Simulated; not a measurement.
Cell and atoms are relaxed with the symmetry kept. Start:

```
Ta P
1.0
    -1.75201    1.75201    5.21108
     1.75201   -1.75201    5.21108
     1.75201    1.75201   -5.21108
Ta P
2 2
Direct
  0.00000 0.00000 0.00000
  0.75000 0.25000 0.50000
  0.50000 0.50000 0.00000
  0.25000 0.75000 0.50000
```

Level of theory: DFT PBE+D3(BJ), scalar-relativistic, plane waves, PAW.

Settings: cutoff 420 eV, Γ-centred mesh 16×16×16 on the computed 4-atom cell, Gaussian smearing of 0.10 eV; no spin polarisation.

Q: What does it relax to?

A: The volume decreases by 0.60 Å³/atom to 15.40 Å³/atom, and the energy falls by 11.6 meV/atom. Final structure:
```
Ta P
1.0
    -1.73778    1.73778    5.09917
     1.73778   -1.73778    5.09917
     1.73778    1.73778   -5.09917
Ta P
2 2
Direct
  0.00000 0.00000 0.00000
  0.75000 0.25000 0.50000
  0.50000 0.50000 0.00000
  0.25000 0.75000 0.50000
```

Spin–orbit coupling is left out, which can shift energies with elements as heavy as these.

Cost: 1 run of about 3.5 core-minutes, on AMD EPYC 7R43 (Zen 3) (shared hosts).